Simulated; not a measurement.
Runs of the program on ScAl. Symmetry: Pm-3m, No. 221, cubic system. Conventional cell: a = 3.370 Å, b = 3.370 Å, c = 3.370 Å, α = 90.00°, β = 90.00°, γ = 90.00°. Around Sc (site symmetry m-3m) lie 8 Al at 2.92 Å. Around Al (site symmetry m-3m) lie 8 Sc at 2.92 Å. The cell comes from a database or a generator and needn't be the stable form of this composition.

| level | pressure (GPa) | relaxed volume (Å³/atom) |
| --- | --- | --- |
| PBEsol | 0.0 | (a) |
| revPBE | 0.0 | 19.69 |
| BLYP | 0.0 | (b) |
| LDA | 0.0 | 18.10 |
| RPBE | 0.0 | 19.83 |

Alike in all rows: task relaxation of cell and atoms; potentials or basis all-electron LAPW, scalar-relativistic; no spin polarisation; cell relaxed; k mesh 8 × 8 × 8; smearing fermi-dirac 0.05 eV; basis error allowed 0.001 eV/atom.

Estimate the missing entries.

(a) 18.72; (b) 19.87.

Runs at the PBE level aren't shown here.

Time and hardware: 5 timed runs behind this (inputs of 2 atoms) took 9.9 to 13 s of wall time each (median 12 s), on one thread of Arm Neoverse V1. The hosts were shared, so the times are rough. The program was a development build.
